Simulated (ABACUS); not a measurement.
Runs of ABACUS 3.10.1 on Ag. It takes space group Fm-3m (No. 225, cubic). The conventional cell has a = 4.085 Å, b = 4.085 Å, c = 4.085 Å, α = 90.00°, β = 90.00°, γ = 90.00°. Ag (site symmetry m-3m) has 12 Ag at 2.89 Å as nearest neighbours. 

```tsv
task	level	potentials or basis	cell	k mesh	cutoff (eV)	SCF threshold on the density	eigensolver	symmetry key	threshold of the eigensolver	path	mesh quality	gap on the mesh (eV)	pressure (GPa)
single point	TASK	SG15 ONCV 1.2 PBE, plane waves	as given	7 × 7 × 7	1293	1e-08	dav	1	-	-	coarse	none	424.7
single point	PBEsol	PseudoDojo NC SR 0.4.1 PBE standard, DZP LCAO (the cutoffs set its grid)	as given	10 × 10 × 10	1361	1e-07	genelpa	1	-	-	not flagged	none	(a)
single point	r2SCAN	SG15 ONCV 1.2 PBE, plane waves	as given	7 × 7 × 7	1293	1e-08	dav	1	-	-	coarse	none	-0.1
single point	SCAN	SG15 ONCV 1.2 PBE, DZP LCAO (the cutoffs set its grid)	as given	8 × 8 × 8	1361	1e-07	genelpa	1	-	-	not flagged	none	0.3
relaxation of cell and atoms	TASK	SG15 ONCV 1.2 PBE, plane waves	relaxed	7 × 7 × 7	1293	1e-08	dav	1	-	-	coarse	none	0.0
```

Alike in all rows: no spin polarisation; smearing fermi-dirac 0.05 eV.

Question: Estimate the missing entries.

Answer: (a) -1.5.

Caveats: some runs use coarse meshes; the potentials were made for another functional, which shifts forces and pressure; the atomic orbitals were generated for these runs and aren't a published set (some runs); the basis of atomic orbitals isn't converged, which shifts pressures, moduli and gaps (some runs); the pressure on the cell as given is tens of GPa (some runs).

A k mesh can miss the band edges, and the runs leave out spin-orbit coupling on Ag.

A gap of «none» marks a metal or a gap under the smearing width.

Runs at the PBE level aren't shown here.

Wall time of the runs: PBEsol band structure, 3.8 s; SCAN band structure, 12 s; r2SCAN band structure, 17 s; TASK band structure, 21 s; TASK cell relaxation, 7.1 min. They ran on 4 MPI ranks of various AMD EPYC and Intel Xeon processors. This isn't a like-for-like benchmark. The hosts were shared with other jobs, which can slow a run.
